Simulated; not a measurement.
**CuO (Tenorite) under changes of volume**

One of the cells (10.135 Å³/atom); the others are scaled copies at fixed shape and fractional positions:

```
Cu O
1.0
     2.34185   -1.71130    0.00000
     2.34185    1.71130    0.00000
    -0.85003    0.00000    5.05787
Cu O
2 2
Direct
  0.50000 0.00000 0.50000
  0.00000 0.50000 0.00000
  0.41840 0.58160 0.75000
  0.58160 0.41840 0.25000
```

| Item | Value |
| --- | --- |
| Program | unnamed code |
| Functional | PBE |
| Potentials or basis | built-in PAW |
| Cutoff | 420 eV (not typed: the program's choice for these potentials) |
| k mesh | 10 × 10 × 5 |
| Occupations | fermi-dirac, width 0.05 eV |
| Spin | no spin polarisation |

```csv
volume (Å³/atom),energy over the lowest point (meV/atom),pressure (GPa),largest force (eV/Å)
9.527,?,?,?
9.730,30.22,14.1,0.127
9.932,15.23,9.7,0.198
10.135,5.56,5.7,0.263
10.338,0.64,2.2,0.322
10.540,0.00,-1.0,0.377
10.743,3.17,-3.9,0.427
```

Task: What does the run at 9.527 Å³/atom give?

Result: Energy over the lowest point 51.17 meV/atom; pressure 19.1 GPa; largest force 0.050 eV/Å.

Worked out: A Birch-Murnaghan fit of order 3 (a polynomial in V^(-2/3)) to the other rows has its minimum at 10.47 Å³/atom with B0 = V·E''(V) = 161 GPa and B' = 4.9 at fixed shape and positions, which overstates the stiffness. It gives 51.27 meV/atom at 9.527 Å³/atom, against the run's 51.17, and -dE/dV = 19.2 GPa, against 19.1.

Energies are extrapolated to zero smearing.

Caveats: the run has no spin polarisation.

Time and hardware: 7 timed runs behind this (PBE single point; inputs of 4 atoms) took 3.5 to 5.3 s of wall time each (median 3.9 s), on 2 threads of Arm Neoverse V1. Launch command: `dft run input.yaml --threads 2 --pin off --max-ram 5120MiB --backend cpu --events-out ev --progress --plain --runs-dir out`. The hosts were shared, and the program was a development build.
